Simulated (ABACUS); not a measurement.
**ScIn3 under changes of volume**

One of the cells (22.179 Å³/atom); the others are scaled copies at fixed shape and fractional positions:

```
In Sc
1.0
     4.46000    0.00000    0.00000
     0.00000    4.46000    0.00000
     0.00000    0.00000    4.46000
In Sc
3 1
Direct
  0.50000 0.50000 0.00000
  0.50000 0.00000 0.50000
  0.00000 0.50000 0.50000
  0.00000 0.00000 0.00000
```

- Program: ABACUS 3.10.1
- Functional: PBE
- Potentials or basis: PseudoDojo NC SR 0.4.1 PBE standard
- Cutoff: 1075 eV
- Density cutoff: 4299 eV
- Basis: plane waves
- k mesh: 6 × 6 × 6
- Occupations: fermi-dirac, width 0.05 eV
- Spin: no spin polarisation

| volume (Å³/atom) | energy over the lowest point (meV/atom) | pressure (GPa) |
| --- | --- | --- |
| 20.848 | 59.99 | 8.6 |
| 21.292 | 38.80 | 6.7 |
| 21.736 | 22.70 | 4.9 |
| 22.179 | 11.23 | 3.4 |
| 22.623 | 3.90 | 2.0 |
| 23.066 | ? | ? |
| 23.510 | 0.00 | -0.4 |

Problem. What does the run at 23.066 Å³/atom give?

Solution. Energy over the lowest point 0.29 meV/atom; pressure 0.7 GPa.

Worked out: A Birch-Murnaghan fit of order 3 (a polynomial in V^(-2/3)) to the other rows has its minimum at 23.32 Å³/atom with B0 = V·E''(V) = 60 GPa and B' = 4.5. It gives 0.27 meV/atom at 23.066 Å³/atom, against the run's 0.29, and -dE/dV = 0.7 GPa, against 0.7.

Energies are extrapolated to zero smearing.

Caveats: there are fewer bands than atomic start orbitals, so a level may be missed at k points of high symmetry.

Cost: 7 timed runs behind this (PBE equation of state; inputs of 4 atoms) took 14 to 20 s of wall time each (median 16 s), on 4 MPI ranks of Intel Xeon Platinum 8488C (Sapphire Rapids). Launch command: `OMP_NUM_THREADS=1 mpirun -np 4 abacus > log`. The hosts were shared, so the times are rough.
